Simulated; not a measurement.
# Ti (Im-3m) under several functionals

Plane-wave DFT with scalar-relativistic PAW potentials. The same structure was relaxed (cell and atoms, symmetry kept) in separate runs at each level. No spin polarisation.

| level | cutoff (eV) | k mesh | V (Å³/atom) | a (Å) | B0 (GPa) |
| --- | --- | --- | --- | --- | --- |
| LDA | 420 | 18×18×18 | 15.855 | 3.165 | – |
| PBE+D3(BJ) | 420 | 18×18×18 | 16.306 | 3.195 | – |
| r2SCAN | 500 | 18×18×18 | 17.192 | 3.252 | 113 |
| PBE | 420 | 18×18×18 | 17.251 | 3.256 | 107 |

Task: Where does PBEsol (420 eV, k mesh 18×18×18) fall?

Result: V (Å³/atom) 16.542, a (Å) 3.210, B0 (GPa) 113. Its volume is between those of PBE+D3(BJ) and r2SCAN. The usual order of volumes, LDA < PBEsol < PBE, holds here (15.855, 16.542, 17.251 Å³/atom). As a rule LDA overbinds; PBEsol, built on the gradient expansion of slowly varying densities, lies between LDA and PBE; PBE's stronger gradient term for exchange weakens bonds. Adding D3 to PBE changes the volume by -5.5 %; the term is attractive, so it pulls cells in. In metals the pairwise form ignores screening by the conduction electrons and often pulls in too far. r2SCAN lies 0.3 % under PBE in volume. B0 goes from 112.9 to 107.0 GPa as the volume grows by 4.3 %; on one curve with B' = 3.3 the volume alone, B ∝ V^(−B'), would give 98.3 GPa, and the rest of the difference is the functional's own stiffness.

This bcc form isn't the element's structure at ambient conditions.

Time and hardware: 23 of the runs behind this took 0.81 to 20 s of wall time each (median 2.2 s), on 1 to 2 threads of various AMD EPYC, Arm Neoverse and Intel Xeon processors. For example: PBEsol single point (4 runs), 0.81 to 0.83 s each on one thread; r2SCAN cell relaxation, 20 s on 2 threads. The times give a sense of scale, and aren't a controlled comparison. The hosts were shared with other jobs. The program was a development build.
